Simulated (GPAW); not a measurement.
# SiRu (Pm-3m) in GPAW: further runs

One crystal, SiRu, is run at these levels: SCAN, TASK; tasks: band structure.

Everything below comes from runs of GPAW 26.7.0. Logs are shortened: lines on timing, memory, paths and dates and some standing lists are left out, and cuts for length are marked. The log counts tension as positive stress, the text compression.

### Step 1. The crystal as given

Symmetry: Pm-3m, No. 221, cubic system. The conventional cell has a = 2.916 Å, b = 2.916 Å, c = 2.916 Å, α = 90.00°, β = 90.00°, γ = 90.00°. Around Ru (site symmetry m-3m) lie 8 Si at 2.53 Å. Si (site symmetry m-3m) has 8 Ru at 2.53 Å as nearest neighbours.

The cell comes from a database or a generator and needn't be the stable form of this composition.

### Step 2. Band structure, SCAN, spin-orbit coupling, no magnetisation

Input file run.py:

```python
import numpy as np
from ase.dft.bandgap import bandgap
from ase.io import read, write
from ase.units import GPa
from gpaw import GPAW, PW
from gpaw.spinorbit import soc_eigenstates

atoms = read('POSCAR')

calc = GPAW(mode=PW(600),
            xc='MGGA_X_SCAN+MGGA_C_SCAN',
            kpts={'size': (9, 9, 9), 'gamma': True},
            occupations={'name': 'fermi-dirac', 'width': 0.05},
            nbands=20,
            convergence={'density': 1e-05, 'energy': 1e-05},
            maxiter=150,
            txt='gpaw.txt')
atoms.calc = calc
energy = atoms.get_potential_energy()
forces = atoms.get_forces()
stress = atoms.get_stress()
calc.write('gs.gpw')
write('result.traj', atoms)
print(f'Energy: {energy:.6f} eV')
print('Forces (eV/A):')
print(forces.round(4))
print('Stress (GPa):', (stress / GPa).round(3))
print('Fermi level:', round(calc.get_fermi_level(), 4), 'eV')
print(f'Gap: {bandgap(calc)[0]:.4f} eV, direct: {bandgap(calc, direct=True)[0]:.4f} eV')

path = atoms.cell.bandpath('GXMGRX,MR', npoints=100, eps=1e-4)
bs_calc = calc.fixed_density(kpts=path, symmetry='off', nbands=30,
                             convergence={'bands': 'CBM+6.0', 'eigenstates': 1e-6}, txt='bands.txt')
bs = bs_calc.band_structure()
bs.write('bs.json')
print(f'Gap on the path: {bandgap(bs_calc)[0]:.4f} eV')

soc = soc_eigenstates(bs_calc, theta=90, phi=0, ignore_xc_potential=True)
np.savetxt('soc_bands.dat', soc.eigenvalues(), fmt='%.4f')
mesh = soc_eigenstates('gs.gpw', theta=90, phi=0, ignore_xc_potential=True)
np.savetxt('soc_mesh.dat', mesh.eigenvalues(), fmt='%.4f')
print('Fermi level with spin-orbit coupling:', round(mesh.fermi_level, 4), 'eV')
```

Input file POSCAR:

```
SiRu
1.0
    2.9161240700      0.0000000000      0.0000000000
    0.0000000000      2.9161240700      0.0000000000
    0.0000000000      0.0000000000      2.9161240700
Ru Si
1 1
Direct
    0.0000000000      0.0000000000      0.0000000000
    0.5000000000      0.5000000000      0.5000000000
```

Potentials or basis: GPAW PAW data sets (gpaw-data 1.2.1), pw.

On the command line:

```console
> OMP_NUM_THREADS=1 python run.py
```

gpaw.txt:

```text
__  _  _
 | _ |_)|_||  |
 |__||  | ||/\| - 26.7.0

Input parameters:
  mode=PW(ecut=600.0),
  convergence={'density': 1e-05, 'energy': 1e-05},
  kpts=MonkhorstPack(size=(9, 9, 9), gamma=True),
  maxiter=150,
  nbands=20,
  occupations=Occupations(name='fermi-dirac', width=0.05),
  xc=XC(name='MGGA_X_SCAN+MGGA_C_SCAN')

Diagonalizing LCAO Hamiltonian
Converting LCAO to pw mode
   .------.
  /|      |
 * |      |
 | | Si   |
 | .------.
 |/      /
 Ru-----*

Atoms  # Å, Bohr magnetons
|   | symbol |        x |        y |        z |    initial magnetic moments |
|---|--------|----------|----------|----------|-----------------------------|
| 0 |     Ru | 0.000000 | 0.000000 | 0.000000 | ( 0.0000,  0.0000,  0.0000) |
| 1 |     Si | 1.458062 | 1.458062 | 1.458062 | ( 0.0000,  0.0000,  0.0000) |

Unit cell  # Å
| periodic |        x |        y |        z |  lengths |    angles |
|----------|----------|----------|----------|----------|-----------|
|      yes | 2.916124 | 0.000000 | 0.000000 | 2.916124 | 90.000000 |
|      yes | 0.000000 | 2.916124 | 0.000000 | 2.916124 | 90.000000 |
|      yes | 0.000000 | 0.000000 | 2.916124 | 2.916124 | 90.000000 |

Number of symmetries: 48
Symmetry operations  # r_c * U_cc + t_c -> r_c
|    | kind |            matrix            |
|----|------|------------------------------|
|  0 |  E   |  1, 0, 0,  0, 1, 0,  0, 0, 1 |
|  1 |  σ   |  1, 0, 0,  0, 1, 0,  0, 0,-1 |
|  2 |  σ   |  1, 0, 0,  0, 0, 1,  0, 1, 0 |
|  3 |  C4  |  1, 0, 0,  0, 0, 1,  0,-1, 0 |
|  4 |  C4  |  1, 0, 0,  0, 0,-1,  0, 1, 0 |
|  5 |  σ   |  1, 0, 0,  0, 0,-1,  0,-1, 0 |
|  6 |  σ   |  1, 0, 0,  0,-1, 0,  0, 0, 1 |
|  7 |  C2  |  1, 0, 0,  0,-1, 0,  0, 0,-1 |
|  8 |  σ   |  0, 1, 0,  1, 0, 0,  0, 0, 1 |
|  9 |  C2  |  0, 1, 0,  1, 0, 0,  0, 0,-1 |
| 10 |  C3  |  0, 1, 0,  0, 0, 1,  1, 0, 0 |
| 11 |  S6  |  0, 1, 0,  0, 0, 1, -1, 0, 0 |
| 12 |  S6  |  0, 1, 0,  0, 0,-1,  1, 0, 0 |
| 13 |  C3  |  0, 1, 0,  0, 0,-1, -1, 0, 0 |
| 14 |  C4  |  0, 1, 0, -1, 0, 0,  0, 0, 1 |
| 15 |  S4  |  0, 1, 0, -1, 0, 0,  0, 0,-1 |
| 16 |  C3  |  0, 0, 1,  1, 0, 0,  0, 1, 0 |
| 17 |  S6  |  0, 0, 1,  1, 0, 0,  0,-1, 0 |
| 18 |  σ   |  0, 0, 1,  0, 1, 0,  1, 0, 0 |
| 19 |  C4  |  0, 0, 1,  0, 1, 0, -1, 0, 0 |
| 20 |  C2  |  0, 0, 1,  0,-1, 0,  1, 0, 0 |
| 21 |  S4  |  0, 0, 1,  0,-1, 0, -1, 0, 0 |
| 22 |  S6  |  0, 0, 1, -1, 0, 0,  0, 1, 0 |
| 23 |  C3  |  0, 0, 1, -1, 0, 0,  0,-1, 0 |
| 24 |  S6  |  0, 0,-1,  1, 0, 0,  0, 1, 0 |
| 25 |  C3  |  0, 0,-1,  1, 0, 0,  0,-1, 0 |
| 26 |  C4  |  0, 0,-1,  0, 1, 0,  1, 0, 0 |
| 27 |  σ   |  0, 0,-1,  0, 1, 0, -1, 0, 0 |
| 28 |  S4  |  0, 0,-1,  0,-1, 0,  1, 0, 0 |
| 29 |  C2  |  0, 0,-1,  0,-1, 0, -1, 0, 0 |
| 30 |  C3  |  0, 0,-1, -1, 0, 0,  0, 1, 0 |
| 31 |  S6  |  0, 0,-1, -1, 0, 0,  0,-1, 0 |
| 32 |  C4  |  0,-1, 0,  1, 0, 0,  0, 0, 1 |
| 33 |  S4  |  0,-1, 0,  1, 0, 0,  0, 0,-1 |
| 34 |  S6  |  0,-1, 0,  0, 0, 1,  1, 0, 0 |
| 35 |  C3  |  0,-1, 0,  0, 0, 1, -1, 0, 0 |
| 36 |  C3  |  0,-1, 0,  0, 0,-1,  1, 0, 0 |
| 37 |  S6  |  0,-1, 0,  0, 0,-1, -1, 0, 0 |
| 38 |  σ   |  0,-1, 0, -1, 0, 0,  0, 0, 1 |
| 39 |  C2  |  0,-1, 0, -1, 0, 0,  0, 0,-1 |
| 40 |  σ   | -1, 0, 0,  0, 1, 0,  0, 0, 1 |
| 41 |  C2  | -1, 0, 0,  0, 1, 0,  0, 0,-1 |
| 42 |  C2  | -1, 0, 0,  0, 0, 1,  0, 1, 0 |
| 43 |  S4  | -1, 0, 0,  0, 0, 1,  0,-1, 0 |
| 44 |  S4  | -1, 0, 0,  0, 0,-1,  0, 1, 0 |
| 45 |  C2  | -1, 0, 0,  0, 0,-1,  0,-1, 0 |
| 46 |  C2  | -1, 0, 0,  0,-1, 0,  0, 0, 1 |
| 47 |  i   | -1, 0, 0,  0,-1, 0,  0, 0,-1 |

BZ-sampling:
  Number of BZ points: 729
  Number of IBZ points: 35

  Monkhorst-Pack size: [9, 9, 9]
  Monkhorst-Pack shift: [0, 0, 0]

K-points  # in reciprocal-cell coordinates
|     |                                coordinates |     weight |
|-----|--------------------------------------------|------------|
|   0 | (  0.00000000,   0.00000000,   0.00000000) | 0.00137174 |
|   1 | (  0.11111111,   0.00000000,   0.00000000) | 0.00823045 |
|   2 | (  0.11111111,   0.11111111,   0.00000000) | 0.01646091 |
|   3 | (  0.11111111,   0.11111111,   0.11111111) | 0.01097394 |
|   4 | (  0.22222222,   0.00000000,   0.00000000) | 0.00823045 |
|   5 | (  0.22222222,   0.11111111,   0.00000000) | 0.03292181 |
|   6 | (  0.22222222,   0.11111111,   0.11111111) | 0.03292181 |
|   7 | (  0.22222222,   0.22222222,   0.00000000) | 0.01646091 |
|   8 | (  0.22222222,   0.22222222,   0.11111111) | 0.03292181 |
|   9 | (  0.22222222,   0.22222222,   0.22222222) | 0.01097394 |
| ... |                                            |            |
|  34 | (  0.44444444,   0.44444444,   0.44444444) | 0.01097394 |

Plane wave coefficients: 849
Cutoff: 600.0 eV

Spin-components: 1 (collinear spins)
Bands:           20
Projectors:      11
Spin-degeneracy: 2
Datatype:        complex128

Parallelization:
  kpt:    1
  domain: 1
  band:   1

Density:
  Valence electrons: 20.0
  Components: 1
  Grid points: [18 18 18]
  Charge: 0.0  # |e|

Potential:
  Grid points: [18 18 18]

species:
  Ru:
    name:    Ruthenium
    Z:       44.0
    valence: 16
    core:    28
    charge:  0.0  # [|e|]
    compensation charges:
      type: gauss
      rc: 0.39  # [Å]
      lmax: 2
    cutoffs:
      filter: 2.16  # [Å]
      core: 1.30  # [Å]
    projectors
    | kind |    occ | energy [eV] | rcut [Å] |
    |------|--------|-------------|----------|
    |   4s |  2.000 |     -76.316 |    1.281 |
    |   5s |  1.000 |      -4.236 |    1.281 |
    |   4p |  6.000 |     -46.423 |    1.286 |
    |   5p |  0.000 |      -0.913 |    1.286 |
    |   4d |  7.000 |      -5.203 |    1.254 |
    |    d |        |      22.008 |    1.254 |

    Using partial waves for Ru as LCAO basis

  Si:
    name:    Silicon
    Z:       14.0
    valence: 4
    core:    10
    charge:  0.0  # [|e|]
    compensation charges:
      type: gauss
      rc: 0.33  # [Å]
      lmax: 2
    cutoffs:
      filter: 1.86  # [Å]
      core: 2.06  # [Å]
    projectors
    | kind |    occ | energy [eV] | rcut [Å] |
    |------|--------|-------------|----------|
    |   3s |  2.000 |     -10.812 |    1.058 |
    |   3p |  2.000 |      -4.081 |    1.058 |
    |    s |        |      16.399 |    1.058 |
    |    p |        |      23.130 |    1.058 |
    |    d |        |       0.000 |    1.058 |

    Using partial waves for Si as LCAO basis

Reference energy: -131131.469233  # eV

eigensolver:
  PPCG
  Converge bands: occupied
  niter=2

density mixing:
  MSR1-Mixer
  Pratt-step length: 0.05
  Maximum mixing coefficient: 0.75
  Old densities: 10
  SVD Regularization: 0.005
  Good broyden scale: 1.0
  Trust region scale: 1.0
  Backstep threshold: 4.0
  History deletion threshold: 6.0
  Fourier metric: weight=20.0, sigma=0.015

occupation numbers:
  Fermi-Dirac:
    width: 0.0500  # eV

poisson solver:
  ecut: 4800.0  # eV

xc functional:
  name: MGGA_X_SCAN+MGGA_C_SCAN with 2 nearest neighbor stencil

convergence criteria:
- Maximum integral of absolute [dens]ity change: 1e-05 electrons / valence electron
- Maximum [total energy] change in last 3 cyles: 1e-05 eV / valence electron
- Maximum integral of absolute [eigenst]ate change: 4e-08 eV^2 / valence electron
maximum number of iterations: 150

SCF iterations
|iter     | |      energy | eigst |  dens |
|---------|-|-------------|-------|-------|
|iter:   1| |  -47.219236 | +0.54 |       |
|iter:   2| |  -42.968540 | -1.52 | -1.05 |
|iter:   3| |  -42.561002 | -1.76 | -1.13 |
|iter:   4| |  -42.572654 | -1.95 | -1.51 |
|iter:   5| |  -42.594805 | -2.53 | -1.94 |
|iter:   6| |  -42.594969 | -3.96 | -2.74 |
|iter:   7| |  -42.595573 | -4.24 | -3.00 |
|iter:   8| |  -42.595560 | -5.38 | -3.46 |
|iter:   9| |  -42.595562c| -6.06 | -4.11 |
|iter:  10| |  -42.595561c| -6.92 | -4.37 |
|iter:  11| |  -42.595561c| -8.53c| -5.31c|

Converged in 11 steps
Energy contributions relative to reference atoms: (reference = -131131.469233)

Energy contributions:
  Kinetic:          -1.617085
  Coulomb:           1.089686
  Zero:             -0.303243
  External:          0.000000
  Xc:              -41.763463
  Entropy:          -0.002911
  Spinorbit:         0.000000
  ----------------------------
  Free energy:     -42.597017
  Extrapolated:    -42.595561

dipole moment: (-10.156767, -10.156767, -10.156767)  # |e|*Ang

Fermi level: 13.375
Eigenvalues  # (at kpt = [0.000, 0.000, 0.000])
| band index |      eig [eV] | occ [0-2] |
|------------|---------------|-----------|
|          0 |       -62.016 |     2.000 |
|        ... |               |           |
|          2 |       -31.092 |     2.000 |
|          3 |       -31.092 |     2.000 |
|          4 |        -0.567 |     2.000 |
|          5 |         7.873 |     2.000 |
|          6 |         7.873 |     2.000 |
|          7 |        12.162 |     2.000 |
[... 8 lines left out ...]
|         16 |        33.402 |     0.000 |
|         17 |        33.614 |     0.000 |
|        ... |               |           |
|         19 |        33.624 |     0.000 |

No gap
No difference between direct/indirect transitions

Forces  # eV/Ang
|        x |        y |        z |
|----------|----------|----------|
| -0.00000 |  0.00000 |  0.00000 |  # Ru   0
| -0.00000 | -0.00000 | -0.00000 |  # Si   1

Stress tensor  # eV/Ang^3
|         x |         y |        z |
|-----------|-----------|----------|
|  0.023338 | -0.000000 | 0.000000 |
| -0.000000 |  0.023338 | 0.000000 |
|  0.000000 |  0.000000 | 0.023338 |

# Writing to gs.gpw (mode='')
```

It took 1.8 min on 1 thread of AMD EPYC 7R43 (Zen 3), shared host; peak memory 0.4 GiB.

Results:

```
Free energy             : -42.5970 eV
Pressure                : -3.7 GPa
Band gap along the path : none (metal or under the smearing width)
```

Levels at the corners of the path, in eV from the Fermi level:
```csv
point,band 18,band 19,band 20,band 21,band 22,band 23
Γ,-1.27,-1.05,-1.05,2.64,2.64,2.91
X,-3.63,-0.85,-0.85,1.28,1.28,5.31
M,-2.92,-2.81,-2.81,0.77,0.77,3.35
Γ,-1.27,-1.05,-1.05,2.64,2.64,2.91
R,0.89,0.89,0.89,2.24,2.24,2.84
X,-3.63,-0.85,-0.85,1.28,1.28,5.31
M,-2.92,-2.81,-2.81,0.77,0.77,3.35
R,0.89,0.89,0.89,2.24,2.24,2.84
```

Caveat: spin-orbit coupling was added after a scalar SCF, so levels and gaps hold it while energy, forces, pressure and moments don't; this program's spin-orbit splittings come out too wide for heavy elements; the PAW data sets were made with another functional, which shifts forces and pressure a little.

### Step 3. Band structure, TASK, spin-orbit coupling, no magnetisation

run.py, as its differences from that of step 2:

```diff
@@ -7,6 +7,6 @@
 
-atoms = read('POSCAR')
+atoms = read('SiRu.cif')
 
 calc = GPAW(mode=PW(600),
-            xc='MGGA_X_SCAN+MGGA_C_SCAN',
+            xc='MGGA_X_TASK+LDA_C_PW',
             kpts={'size': (9, 9, 9), 'gamma': True},
@@ -30,3 +30,3 @@
 
-path = atoms.cell.bandpath('GXMGRX,MR', npoints=100, eps=1e-4)
+path = atoms.cell.bandpath('GXMGRX,MR', npoints=60, eps=1e-4)
 bs_calc = calc.fixed_density(kpts=path, symmetry='off', nbands=30,
```

Input file SiRu.cif:

```cif
data_SiRu
_cell_length_a 2.91612407
_cell_length_b 2.91612407
_cell_length_c 2.91612407
_cell_angle_alpha 90.00000000
_cell_angle_beta 90.00000000
_cell_angle_gamma 90.00000000
_space_group_name_H-M_alt 'P1'
_space_group_name_Hall 'P 1'
_space_group_IT_number 1
loop_
_space_group_symop_operation_xyz
'x,y,z'
loop_
_atom_site_label
_atom_site_type_symbol
_atom_site_symmetry_multiplicity
_atom_site_Wyckoff_symbol
_atom_site_fract_x
_atom_site_fract_y
_atom_site_fract_z
_atom_site_occupancy
Ru1 Ru 1 a 0.0000000000 0.0000000000 0.0000000000 1
Si1 Si 1 a 0.5000000000 0.5000000000 0.5000000000 1
```

Potentials or basis: GPAW PAW data sets (gpaw-data 1.2.1), pw.

On the command line:

```console
> OMP_NUM_THREADS=1 python run.py
```

Wall time 1.9 min (1 thread of AMD EPYC 7R43 (Zen 3), shared host); peak memory 0.37 GiB.

The run converged. Its results:

```
Free energy             : 5.2885 eV
Pressure                : 5.3 GPa
Band gap along the path : none (metal or under the smearing width)
```

Levels at the corners of the path, in eV from the Fermi level:
| point | band 17 | band 18 | band 19 | band 20 | band 21 | band 22 | band 23 | band 24 |
| --- | --- | --- | --- | --- | --- | --- | --- | --- |
| Γ | -1.43 | -1.43 | -1.21 | -1.21 | 2.60 | 2.60 | 2.89 | 2.89 |
| X | -3.97 | -3.97 | -0.97 | -0.97 | 1.02 | 1.02 | 5.76 | 5.76 |
| M | -3.15 | -3.15 | -3.04 | -3.04 | 0.44 | 0.44 | 3.84 | 3.84 |
| Γ | -1.43 | -1.43 | -1.21 | -1.21 | 2.60 | 2.60 | 2.89 | 2.89 |
| R | 0.56 | 0.56 | 0.56 | 0.56 | 2.50 | 2.50 | 3.12 | 3.12 |
| X | -3.97 | -3.97 | -0.97 | -0.97 | 1.02 | 1.02 | 5.76 | 5.76 |
| M | -3.15 | -3.15 | -3.04 | -3.04 | 0.44 | 0.44 | 3.84 | 3.84 |
| R | 0.56 | 0.56 | 0.56 | 0.56 | 2.50 | 2.50 | 3.12 | 3.12 |

Caveat: spin-orbit coupling was added after a scalar SCF, so levels and gaps hold it while energy, forces, pressure and moments don't; this program's spin-orbit splittings come out too wide for heavy elements; the PAW data sets were made with another functional, which shifts forces and pressure a little.
